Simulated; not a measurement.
**VSb₂: all-electron results**

```
CELL_PARAMETERS angstrom
-3.27690 3.27690 2.81830
3.27690 -3.27690 2.81830
3.27690 3.27690 -2.81830
ATOMIC_POSITIONS crystal
V 0.25000 0.25000 0.00000
V 0.75000 0.75000 0.00000
Sb 0.65568 0.15568 0.81136
Sb 0.15568 0.34432 0.50000
Sb 0.34432 0.84432 0.18864
Sb 0.84432 0.65568 0.50000
```

Atoms are numbered in the order listed.

The conventional cell has a = 6.554 Å, b = 6.554 Å, c = 5.637 Å, α = 90.00°, β = 90.00°, γ = 90.00°. V (atom 1) has 2 V at 2.82 Å and 8 Sb at 2.85 Å as nearest neighbours. Around Sb (atom 3) lie 4 V at 2.85 Å and 1 Sb at 2.89 Å.

The cell is a measured one (Crystallography Open Database entry 8100157); the temperature and pressure of the measurement aren't taken into account, and nothing was relaxed.

Other magnetic orders may lie lower; this is the state that the run reached.

No spin–orbit coupling, which matters for the heavy atoms here.

Levels of theory: DFT, PBE, all-electron LAPW, scalar-relativistic; DFT, PBE, PAW with the program's default frozen-core files, scalar-relativistic; DFT, PBE, all-electron PAW with datasets made for the crystal, scalar-relativistic.

For LAPW: a Γ-centred 7×7×7 k mesh, Fermi–Dirac smearing of 0.05 eV, basis error target 0.5 meV/atom, spin-polarised from start moments V1 1.5, V2 1.5 μB. PAW takes a cutoff of 420 eV at this cell. The crystal-made all-electron datasets (AE datasets) take a cutoff of 260 eV at this cell. The runs share mesh, smearing and spin set-up. Values come from LAPW unless marked.

```json
{"Moment of the cell": "0.37 μB", "Density of states at the Fermi level (0.2 eV bin)": "5.54 states/eV per cell", "Stress xx, yy, zz (compression positive)": "1.68, 1.68, -0.18 GPa", "Löwdin charges (with 0.42 e of the cell spilling out of the atomic basis, so their sizes and signs hang on that basis)": "V1 0.32, Sb3 -0.05 e", "Pressure at this cell": "1.06 GPa", "Band gap": "none: bands cross the Fermi level, a metal", "Bader charges (from the PAW run)": "V1 +0.69, Sb3 -0.35 e", "Contact hyperfine fields (crystal-made datasets)": "V1 0.7, Sb3 -2.2 T, core polarisation included, positive along the moment of the spin-up electrons", "Volume per atom": "136.2 bohr³"}
```

Problem. Give the computed value. Largest force.

Solution. 0.154 eV/Å on Sb3.

Problem. Moments in the spheres: what does the calculation give?

Solution. V1 0.19, Sb3 -0.01 μB.

Cost: 3 timed runs behind this (inputs of 6 atoms) needed 67 s to 4.7 min of wall time each, on 2 threads (processor not recorded). The program was a development build.
